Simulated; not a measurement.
**Ti2O**

Level of theory: DFT, PBE, scalar-relativistic, collinear spin; plane waves to 420 eV with PAW datasets, Γ-centred 14×14×8 mesh, 0.05 eV Gaussian smearing; PAW files: the program's generated set soft_2.

```xyz
3
Lattice="2.9798 0.0000 0.0000 -1.4899 2.5805 0.0000 0.0000 0.0000 4.8026" Properties=species:S:1:pos:R:3 pbc="T T T"
Ti    1.4899    0.8602    1.2777
Ti    0.0000    1.7204    3.5249
O     0.0000    0.0000    0.0000
```

The chain of runs began from a cell as deposited in COD, expanded in volume.

Magnetic state: non-magnetic, site spin moments none.

Path: Γ–M–K–Γ–A–L–H–A | L–M | H–K, with Γ = (0.000, 0.000, 0.000), M = (0.500, 0.000, 0.000), K = (0.333, 0.333, 0.000), A = (0.000, 0.000, 0.500), L = (0.500, 0.000, 0.500), H = (0.333, 0.333, 0.500) in reciprocal vectors of the calculation's cell.

Bands as a text map, energy in eV from the Fermi level (dashes), each leg drawn with the same width, + spin up, o spin down, # both:
```
  4.86 |         #            #          #                   #             
  4.57 |       ##       #      #       #                      #####        
  4.29 |      #      ##                 #             #                  ##
  4.00 |            #  #        #     #   ###          #  ###          ##  
  3.71 |#### #     #    # ######       ###   #               ##      ##    
  3.43 | #  ##    #      #  #   ##     #      ######   #       #   ##      
  3.14 |  # # #  #      ## #     #   #     # ########   # #######  #       
  2.86 |   #  ######## #  #       #   #  ############## # ############     
  2.57 |    ### ######### #        ###   #####   # ##### ########    ######
  2.29 |   # #    #####  #          #  ###   ####     ####              ###
  2.00 |              ######       ##### #     #      ####              ###
  1.71 |  # #  ###  ## ## ##    #### ####      ##  ##  ##       ###   ##   
  1.43 | # #  #   ###### # ##  # ##   ##      # ###    ##     ##   ########
  1.14 |# # ######      ####### # ##### ######    #  ##  #####  ######     
  0.86 | ####             ### ####     #         # ###         #           
  0.57 |###                #####      # #           ####      #            
  0.29 |##                  ### #### #          #       #    #             
  0.00 |#-#----------------#-#------##---#-----#--------##--#--------------
 -0.29 |   #                  #       #   #####           ##               
 -0.57 | #  ######        # #  ##      # #######       #  #########        
 -0.86 |  #       ##     #       #      #       #######            ####    
 -1.14 |            #####  #      #    ##  ########    #  ######## #   ####
 -1.43 |   ##########  ####        # ##  ## ##     ##   #         # ###    
 -1.71 |            ####            #    ###             ####          ####
 -2.00 |           #    ##         # ## #            ####    #             
 -2.29 |    ##   ##                    #                      ##           
 -2.57 |   #  ###         #       #                             ###        
 -2.86 |                   #     #                                         
        Γ      M      K      Γ      A      L      H      AL       MH      K
```

Q: By these bands, is it a metal or an insulator, and if it has a gap, where are the band edges on this path?

A: A metal: bands cross the Fermi level. The relaxed cell is 6 % larger in volume than the cell of this structure in the Crystallography Open Database (11.60 Å³/atom, 2004). A miss this large may not be the functional's alone: the entry can be off stoichiometry, of another temperature or inexact.

The run behind this (3 atoms in its input, 2 SCF iterations) took 38 s on 2 threads of Arm Neoverse V2, with a peak memory of 0.8 GiB. Command: `dft run input.yaml --threads 2 --pin off --max-ram 2662MiB --backend cpu --events-out ev --progress --plain --runs-dir out`. The host was shared, and the program was a development build.
